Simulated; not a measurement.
**Run, ThTeO**

input.yaml

```yaml
crystal:
  lattice:
    - [4.150045, 0.0, 0.0]
    - [0.0, 4.150045, 0.0]
    - [0.0, 0.0, 7.588778]
  atoms:
    - { symbol: Th, position: [0.25, 0.25, 0.17116] }
    - { symbol: Th, position: [0.75, 0.75, 0.82884] }
    - { symbol: Te, position: [0.25, 0.25, 0.63421] }
    - { symbol: Te, position: [0.75, 0.75, 0.36579] }
    - { symbol: O, position: [0.75, 0.25, 0.0] }
    - { symbol: O, position: [0.25, 0.75, 0.0] }
  symmetry: { tolerance: 0.0003 }
kpoints:
  mp_grid: { grid: [6, 6, 4], shift: [0, 0, 0] }
  band_path:
    path:
      - [0.0, 0.0, 0.0]
      - [0.0, 0.5, 0.0]
      - [0.5, 0.5, 0.0]
      - [0.0, 0.0, 0.0]
      - [0.0, 0.0, 0.5]
      - [0.0, 0.5, 0.5]
      - [0.5, 0.5, 0.5]
      - [0.0, 0.0, 0.5]
      - [0.0, 0.5, 0.0]
      - [0.0, 0.5, 0.5]
      - [0.5, 0.5, 0.0]
    npoints: 6
magnetization:
  spin_polarized: false
scf:
  occupations: { method: fermi_dirac }
  lower_state_search: "off"
  max_iter: 200
hamiltonian:
  pseudopotentials: { kind: paw }
  xc: pbe
basis:
  ecutwfc: 420
  fft_grid_basis: typed
output:
  forces: true
  stress: true
  eigenvalues: true
  bader: true
  populations: true
  elf: true
  write_potential: true
  volumetric_format: npy
  dos:
    e_range: [-12, 8]
    de: 0.05
    projected: { site_lists: { O: [O], Te: [Te], Th: [Th] } }
checkpoint:
  read: saved_state
```

Run as

```sh
dft run input.yaml --threads 1 --pin off --max-ram 2560MiB --backend cpu --events-out ev --progress --plain --runs-dir out
```

The saved state is an earlier solution for the same cell, perhaps on another mesh. 

Parts of the output:

```
Free energy (F): -41572.8334 eV
Harris-Foulkes:  -41572.8334 eV  (|F-HF|=1.10e-8)
Internal energy: -41572.8282 eV  (E = F + TS)
E sigma→0 (E₀):  -41572.8308 eV
Entropy (-TS):   -0.0052 eV (-0.863 meV/atom)
Fermi energy:    13.7713 eV
--- Per-component energies (eV) ---
  E_band       = -374.2805
  E_kinetic    = 1166.6447
  E_local      = -3377.7053  (includes V_loc(G=0)·N_el)
  E_nonlocal   = -206.1282
  E_hartree    = 1862.7475
  E_xc         = -1177.2134
  E_vxc        = -756.0320  (∫ρ·V_xc dr)
  E_paw        = -33739.2837  (= ΣΔE_a)
  E_vpaw       = -926.5580  (= ΣTr[D̂ρ^β])
  E_aug_tail   = 0.0045  (compensation charges beyond the density's cutoff)
  E_ewald      = -6101.8944
  E_smearing   = -0.0052  (= −TS)
--- Forces (eV/Å), atoms counted from 1 ---
  atom   1  Th     0.0000     0.0000    -0.3634
  atom   2  Th     0.0000     0.0000     0.3634
  atom   3  Te     0.0000     0.0000    -0.0667
  atom   4  Te     0.0000     0.0000     0.0667
  atom   5  O      0.0000     0.0000     0.0000
  atom   6  O      0.0000     0.0000     0.0000
--- Stress (GPa, compression-positive) ---
       -0.2381       0.0000       0.0000
        0.0000      -0.2381       0.0000
        0.0000       0.0000       0.3088
  P = ⅓ Tr σ = -0.0558 GPa (-0.558 kbar)
--- Bader charges: 6 sites ---
  site symbol  charge [e]  shift [e]
     0     Th      2.3058     0.0001
     1     Th      2.3058     0.0001
     2     Te     -0.9674     0.0000
     3     Te     -0.9674     0.0000
     4      O     -1.3384     0.0001
     5      O     -1.3385     0.0001
```

Origin: a database entry at a rescaled volume.

The run behind this (6 atoms in its input) took 79 s (wall time) on one thread (processor not recorded). The program was a development build.
